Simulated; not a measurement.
# Ga2AsP: reference runs

Aim: a first look at Ga2AsP with PBE, on the cell as given.

Program: an electronic-structure code. These are calculated values, not measurements. Logs are shortened: lines on timing, memory, paths and dates and some standing lists are left out, and cuts for length are marked.

**1. The cell of the first run**

The cell holds a slab with vacuum, 8 atoms: a = 3.930 Å, b = 3.930 Å, c = 25.476 Å, α = 90.00°, β = 90.00°, γ = 120.00°.

**2. Single point, PBE (the (0 0 1) slab of Ga2AsP, cut from the database cell, not relaxed)**

File input.yaml:

```yaml
crystal:
  lattice:
    - [3.930218876, 0.0, 0.0]
    - [-1.9651094381, 3.4036693891, 0.0]
    - [0.0, 0.0, 25.4756316078]
  atoms:
    - { symbol: Ga, position: [0.3333333333, 0.6666666667, 0.2943989816] }
    - { symbol: As, position: [0.6666666667, 0.3333333333, 0.3278189939] }
    - { symbol: Ga, position: [0.6666666667, 0.3333333333, 0.4240776737] }
    - { symbol: P, position: [0.0, 0.0, 0.4537028527] }
    - { symbol: Ga, position: [0.0, 0.0, 0.5462971473] }
    - { symbol: As, position: [0.3333333333, 0.6666666667, 0.5797171596] }
    - { symbol: Ga, position: [0.3333333333, 0.6666666667, 0.6759758394] }
    - { symbol: P, position: [0.6666666667, 0.3333333333, 0.7056010184] }
hamiltonian:
  xc: pbe
  pseudopotentials: { kind: paw }
kpoints:
  mp_grid: { grid: [8, 8, 1] }
scf:
  occupations: { method: fermi_dirac, width: 0.05 }
output:
  forces: true
  eigenvalues: true
efield:
  axis: 3
  dipole_correction: true
  ramp_width: 0.04
```

Potentials or basis: built-in PAW.

The run is started by

```sh
$ dft run input.yaml --threads 4 --pin off --max-ram 11264MiB --backend cpu --events-out ev --progress --plain --runs-dir out
```

The log of the run:

```text
Warning: RAYON_NUM_THREADS=4 ignored (pool sized by the plan → 4); use --threads N
Engine: dft, aarch64-unknown-linux-gnu
Pseudopotentials: kind: paw
Pseudopotential: Ga, paw, valence charge 13, recommended cutoff 420 eV (normal), Ga.paw
Pseudopotential: As, paw, valence charge 15, recommended cutoff 420 eV (normal), As.paw
Pseudopotential: P, paw, valence charge 5, recommended cutoff 420 eV (normal), P.paw
Functional definition: PBE
  parameter kappa = 0.804
  parameter beta = 0.06672455060314922
  exchange = pbe_x(kappa = kappa, mu = beta*pi^2/3)
  correlation = pbe_c(beta = beta)
Crystal: 8 atoms, lattice volume = 340.792 Å³
Basis set: ecut = 420 eV, 6733 PW (Γ), exchange–correlation on 54×54×360 points (8 copies of the dense FFT grid, shifted against one another)
Bands: 56, of which v1, the nominal top of the filled ones, is band 46 counted from 1 (45 counted from 0)
Symmetry: 6 space group operations
Space group: P3m1 (ITA 156), of the structure as read, at distance tolerance 7.0e-5 Å
k-points: 10 of 64 (time reversal used)
Non-local potential: Ga, projectors of the file, l = 0: 2, l = 1: 2, l = 2: 3, l = 3: 1
Non-local potential: As, projectors of the file, l = 0: 2, l = 1: 2, l = 2: 3, l = 3: 1
Non-local potential: P, projectors of the file, l = 0: 2, l = 1: 2, l = 2: 2
PAW form: soft (Blöchl's): semilocal exchange-correlation on the pseudo side does not see the compensation charge
PAW one-centre angular grid: Ga, 590 points (default); XC on 64 Gauss nodes
PAW one-centre angular grid: As, 590 points (default); XC on 64 Gauss nodes
PAW one-centre angular grid: P, 110 points (default); XC on 64 Gauss nodes
Initial density: superposition of atomic densities (neutral atoms: chi_scale 0, normalization atom), corrected by the library's trained network
Initial wavefunctions: pseudopotential atomic-orbital guess
Functional: x = pbe(κ = 0.804, μ = 0.2195149727645171), c = pbe(β = 0.06672455060314922)
SCF iter   1: F=—  HF=-26356.457718 eV  |F-HF|=—  |Δ(HF+E_count)|=         —  Δρ=3.36e-3  dr2=1.15e0  ethr=1.77e-3  p=-0.178 e·Å  D=-9.44e-2 V/Å  ΔV_dip=2.40 eV  dr2_dipole=7.73e-1  V_vac-E_F(+/−)=6.02/3.61 eV  ⟨swp⟩=7.8  Hψ=2318  notcnv=0  defer=10
efield: sawtooth ramp at fractional position 0.9800 (placed from the atoms, in the widest stretch of the axis that holds none; the zero of the levels goes with the place), width 0.0400; the density the first Hamiltonian is built on has a dipole p = -0.178 e·Å; the dipole correction subtracts the counter field D = -9.44e-2 V/Å, which shifts the + side's vacuum level by +2.40 eV against the − side's; the planar-averaged density in the ramp window peaks in size at 4.3e-5 e/Å³
preconditioner: auto → LDOS  [metal: Δε(μ)=0.098 eV  Ē_g=13.854 eV  σ=0.050 eV  W_gap=0.45  n_scr=70 (ndim 8)  ℏωp=17.1 eV  f_vac=0.467  D(μ)=4.98/eV (n_scr^D=12)  β→1.0]
SCF iter   2: F=—  HF=-26356.440126 eV  |F-HF|=—  |Δ(HF+E_count)|=   1.76e-2  Δρ=2.88e-3  dr2=5.49e-1  ethr=1.25e-3  p=-0.181 e·Å  D=-9.61e-2 V/Å  ΔV_dip=2.45 eV  dr2_dipole=4.75e-1  V_vac-E_F(+/−)=6.05/3.60 eV  ⟨swp⟩=2.0  Hψ=687  notcnv=0  defer=34
SCF iter   3: F=—  HF=-26356.433045 eV  |F-HF|=—  |Δ(HF+E_count)|=   7.08e-3  Δρ=7.91e-4  dr2=1.19e-2  ethr=5.97e-4  p=-0.176 e·Å  D=-9.33e-2 V/Å  ΔV_dip=2.38 eV  dr2_dipole=3.81e-3  V_vac-E_F(+/−)=6.03/3.65 eV  ⟨swp⟩=1.9  Hψ=547  notcnv=0  defer=38
SCF iter   4: F=—  HF=-26356.432106 eV  |F-HF|=—  |Δ(HF+E_count)|=   9.38e-4  Δρ=6.93e-4  dr2=6.15e-3  ethr=1.29e-5  p=-0.173 e·Å  D=-9.20e-2 V/Å  ΔV_dip=2.34 eV  dr2_dipole=2.50e-4  V_vac-E_F(+/−)=6.02/3.67 eV  ⟨swp⟩=2.0  Hψ=907  notcnv=0  defer=38
SCF iter   5: F=—  HF=-26356.431286 eV  |F-HF|=—  |Δ(HF+E_count)|=   8.20e-4  Δρ=4.03e-4  dr2=7.20e-3  ethr=6.68e-6  p=-0.170 e·Å  D=-9.05e-2 V/Å  ΔV_dip=2.30 eV  dr2_dipole=5.53e-3  V_vac-E_F(+/−)=6.00/3.70 eV  ⟨swp⟩=2.0  Hψ=787  notcnv=0  defer=38
SCF iter   6: F=—  HF=-26356.430960 eV  |F-HF|=—  |Δ(HF+E_count)|=   3.26e-4  Δρ=1.62e-4  dr2=5.67e-4  ethr=6.68e-6  p=-0.167 e·Å  D=-8.88e-2 V/Å  ΔV_dip=2.26 eV  dr2_dipole=1.17e-5  V_vac-E_F(+/−)=5.99/3.73 eV  ⟨swp⟩=1.2  Hψ=524  notcnv=0  defer=38
SCF iter   7: F=—  HF=-26356.430914 eV  |F-HF|=—  |Δ(HF+E_count)|=   4.58e-5  Δρ=1.04e-4  dr2=9.95e-5  ethr=6.16e-7  p=-0.166 e·Å  D=-8.83e-2 V/Å  ΔV_dip=2.25 eV  dr2_dipole=1.70e-7  V_vac-E_F(+/−)=5.99/3.74 eV  ⟨swp⟩=2.0  Hψ=787  notcnv=0  defer=38
SCF iter   8: F=—  HF=-26356.430924 eV  |F-HF|=—  |Δ(HF+E_count)|=   1.05e-5  Δρ=4.40e-5  dr2=3.51e-5  ethr=1.08e-7  p=-0.166 e·Å  D=-8.82e-2 V/Å  ΔV_dip=2.25 eV  dr2_dipole=1.13e-5  V_vac-E_F(+/−)=5.99/3.74 eV  ⟨swp⟩=2.1  Hψ=875  notcnv=0  defer=38
SCF iter   9: F=—  HF=-26356.430925 eV  |F-HF|=—  |Δ(HF+E_count)|=   4.35e-7  Δρ=1.72e-5  dr2=8.76e-6  ethr=3.81e-8  p=-0.166 e·Å  D=-8.83e-2 V/Å  ΔV_dip=2.25 eV  dr2_dipole=5.11e-9  V_vac-E_F(+/−)=5.99/3.75 eV  ⟨swp⟩=2.0  Hψ=743  notcnv=0  defer=38
SCF iter  10: F=—  HF=-26356.430924 eV  |F-HF|=—  |Δ(HF+E_count)|=   2.37e-7  Δρ=8.84e-6  dr2=2.72e-6  ethr=9.52e-9  p=-0.166 e·Å  D=-8.83e-2 V/Å  ΔV_dip=2.25 eV  dr2_dipole=1.04e-6  V_vac-E_F(+/−)=6.00/3.75 eV  ⟨swp⟩=2.0  Hψ=619  notcnv=0  defer=38
SCF iter  11: F=—  HF=-26356.430924 eV  |F-HF|=—  |Δ(HF+E_count)|=   1.38e-7  Δρ=4.97e-6  dr2=4.80e-7  ethr=2.96e-9  p=-0.166 e·Å  D=-8.84e-2 V/Å  ΔV_dip=2.25 eV  dr2_dipole=1.16e-7  V_vac-E_F(+/−)=6.00/3.75 eV  ⟨swp⟩=2.0  Hψ=720  notcnv=0  defer=38
SCF iter  12: F=-26356.430924 eV  HF=-26356.430924 eV  |F-HF|=3.65e-8  |Δ(HF+E_count)|=   2.91e-8  Δρ=2.03e-6  dr2=6.09e-8  ethr=1.09e-10  p=-0.166 e·Å  D=-8.84e-2 V/Å  ΔV_dip=2.25 eV  dr2_dipole=1.85e-9  V_vac-E_F(+/−)=6.00/3.75 eV  ⟨swp⟩=12.9  Hψ=2902  notcnv=0
SCF 1 converged in 12 iterations: F = -26356.430924 eV  dr2 = 6.09e-8
SCF converged after 12 iterations
Free energy (F): -26356.430924 eV
Harris-Foulkes:  -26356.430924 eV  (|F-HF|=3.65e-8)
Internal energy: -26356.372566 eV  (E = F + TS)
E sigma→0 (E₀):  -26356.401745 eV
Entropy (-TS):   -0.058358 eV (-7.295 meV/atom)
Fermi energy:    1.511265 eV
Dipole field:    D = -0.088327 V/Å  (p = -0.166350 e·Å, saw-weighted, corrected)
Work function:   Φ+ = 5.9968 eV   Φ− = 3.7466 eV
Levels:          The Fermi level and band energies are counted from a zero that moves with the ramp; work functions are not
--- Per-component energies (eV) ---
  E_band       = -1327.499227
  E_kinetic    = 807.362250
  E_local      = -76667.479133  (includes V_loc(G=0)·N_el)
  E_nonlocal   = 423.381489
  E_hartree    = 37906.472960
  E_xc         = -556.405573
  E_vxc        = -509.898121  (∫ρ·V_xc dr)
  E_paw        = -12761.508938  (= ΣΔE_a)
  E_vpaw       = -1190.796271  (= ΣTr[D̂ρ^β])
  E_aug_tail   = -0.000436  (compensation charges beyond the density's cutoff)
  E_efield     = 0.007347  (sawtooth field / dipole correction)
  E_vefield    = -3.047128  (∫n·V_field dr)
  E_ewald      = 24491.797469
  E_smearing   = -0.058358  (= −TS)
  E_closure    = -0.000000  (closes the sum)
  Σ components = -26356.430924   (vs F -26356.430924, Δ=0.00e0)
--- Forces (eV/Å), atoms counted from 1 ---
  atom   1  Ga    -0.00000000    -0.00000000     0.01190540
  atom   2  As     0.00000000     0.00000000    -0.62496121
  atom   3  Ga    -0.00000000    -0.00000000     0.53909051
  atom   4  P      0.00000000     0.00000000    -0.38997716
  atom   5  Ga    -0.00000000    -0.00000000     0.23270656
  atom   6  As     0.00000000     0.00000000    -0.37240751
  atom   7  Ga    -0.00000000    -0.00000000     0.80919377
  atom   8  P      0.00000000     0.00000000    -0.20551588
  max |Σ_I F_I| component: 3.45e-5 eV/Å
--- Band table (eV; the first three rows and the last of 10) ---
  k-point 0: bands = ["-34.3070", "-34.2880", "-34.2880", "-34.2570", "-34.2570", "-33.5551", "-33.5498", "-33.5498", "-33.5402", "-33.5402", "-13.8407", "-13.7723", "-13.7427", "-13.7427", "-13.7273", "-13.7273", "-13.6760", "-13.6760", "-13.6696", "-13.6696", "-13.2814", "-13.1912", "-13.1912", "-13.1259", "-13.1259", "-12.6503", "-12.5478", "-12.5478", "-12.4877", "-12.4877", "-11.4414", "-10.8483", "-10.0373", "-8.8506", "-4.9571", "-3.3116", "-1.4990", "-0.0963", "-0.0963", "0.5565", "0.5565", "0.7689", "1.0839", "1.0839", "1.7212", "1.7212", "2.0402", "2.4016", "3.0175", "3.4886", "3.7570", "5.0644", "5.0644", "5.1765", "5.6831", "5.6831"]
  k-point 1: bands = ["-34.3069", "-34.2881", "-34.2880", "-34.2570", "-34.2568", "-33.5550", "-33.5498", "-33.5497", "-33.5403", "-33.5401", "-13.8431", "-13.7756", "-13.7450", "-13.7406", "-13.7296", "-13.7245", "-13.6780", "-13.6735", "-13.6711", "-13.6666", "-13.2786", "-13.2003", "-13.1874", "-13.1281", "-13.1247", "-12.6444", "-12.5543", "-12.5449", "-12.4896", "-12.4852", "-11.2779", "-10.6883", "-9.8918", "-8.6974", "-4.9006", "-3.3331", "-1.7526", "-1.1478", "-0.6374", "-0.3934", "-0.2058", "0.2963", "0.5379", "0.8057", "1.3267", "1.4921", "2.0035", "3.3344", "3.7724", "4.2726", "4.5437", "4.9127", "5.3991", "5.4136", "5.5649", "5.7906"]
  k-point 2: bands = ["-34.3065", "-34.2883", "-34.2880", "-34.2570", "-34.2561", "-33.5547", "-33.5500", "-33.5494", "-33.5403", "-33.5397", "-13.8530", "-13.7890", "-13.7462", "-13.7369", "-13.7290", "-13.7191", "-13.6826", "-13.6741", "-13.6656", "-13.6579", "-13.2775", "-13.2153", "-13.1795", "-13.1332", "-13.1203", "-12.6324", "-12.5685", "-12.5394", "-12.4939", "-12.4777", "-10.8168", "-10.2388", "-9.4937", "-8.2661", "-4.9240", "-3.8167", "-3.0331", "-2.2315", "-2.0971", "-1.1937", "-0.9454", "-0.3242", "-0.2315", "0.2739", "1.0125", "1.2618", "1.7921", "3.3369", "3.6923", "4.2015", "4.5381", "5.0554", "5.7682", "6.0571", "6.1306", "6.5609"]
  k-point 9: bands = ["-34.3060", "-34.2885", "-34.2882", "-34.2564", "-34.2557", "-33.5541", "-33.5499", "-33.5494", "-33.5399", "-33.5395", "-13.8721", "-13.8084", "-13.7398", "-13.7341", "-13.7266", "-13.7164", "-13.6784", "-13.6736", "-13.6599", "-13.6508", "-13.2871", "-13.2192", "-13.1772", "-13.1318", "-13.1185", "-12.6103", "-12.5886", "-12.5395", "-12.4919", "-12.4722", "-9.5592", "-8.9818", "-8.7503", "-7.1531", "-5.5365", "-5.4335", "-4.9347", "-4.2332", "-2.7866", "-2.6120", "-2.1305", "-1.5559", "-1.3193", "-0.9123", "-0.3510", "1.3448", "1.5704", "3.8628", "4.3705", "4.8953", "5.5410", "5.8549", "6.2025", "6.5587", "7.0356", "7.0683"]
```

It took 5.6 s on 4 threads of Arm Neoverse V1, shared host; peak memory 0.77 GiB.

What came out:

```
Free energy                     : -26356.4309 eV
Largest force                   : 0.809 eV/Å
Band gap on the k mesh          : none (metal or under the smearing width)
Work function of the upper face : 6.00 eV
Work function of the lower face : 3.75 eV
Dipole across the slab          : -0.166 e·Å
```

Forces in eV/Å, atoms in the order of the input:
```
Ga   0.000  0.000  0.012
As   0.000  0.000 -0.625
Ga   0.000  0.000  0.539
P    0.000  0.000 -0.390
Ga   0.000  0.000  0.233
As   0.000  0.000 -0.372
Ga   0.000  0.000  0.809
P    0.000  0.000 -0.206
```
